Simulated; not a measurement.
Crystal: MgTe.

```xyz
4
Lattice="4.5200 0.0000 0.0000 -2.2600 3.9144 0.0000 0.0000 0.0000 7.3300" Properties=species:S:1:pos:R:3 pbc="T T T"
Te    2.2600    1.3048    6.4870
Te    0.0000    2.6096    2.8220
Mg    2.2600    1.3048    3.6650
Mg    0.0000    2.6096    0.0000
```

Base run:

| Quantity | Value |
| --- | --- |
| Program | unnamed code |
| Functional | PBE |
| Potentials or basis | built-in PAW |
| Cutoff | 420 eV (not typed: the program's choice for these potentials) |
| k mesh | 5 × 5 × 3 |
| Occupations | fermi-dirac, width 0.05 eV |
| Spin | spin-orbit coupling, no magnetisation |

Its results: band gap on the k mesh 2.34 eV, direct; pressure 2.4 GPa; largest force 0.233 eV/Å.

Question: The run is repeated on the same cell with these changes: functional from PBE to LDA. What comes out?

Answer: Band gap on the k mesh 2.08 eV, direct; pressure -0.1 GPa; largest force 0.219 eV/Å.

LDA binds more tightly than PBE, so the same cell stands under less pressure.

Caveats: the PAW data sets come from PBE, with cores solved anew for the run's functional, which leaves a small shift of forces and pressure (some runs).

Wall-clock times with 4 atoms in the input: LDA band structure with spin-orbit coupling, 2.7 min; PBE band structure with spin-orbit coupling, 2.8 min. They ran on one thread of Intel Xeon at 2.3 GHz. This isn't a like-for-like benchmark. The hosts were shared with other jobs. The program was a development build.
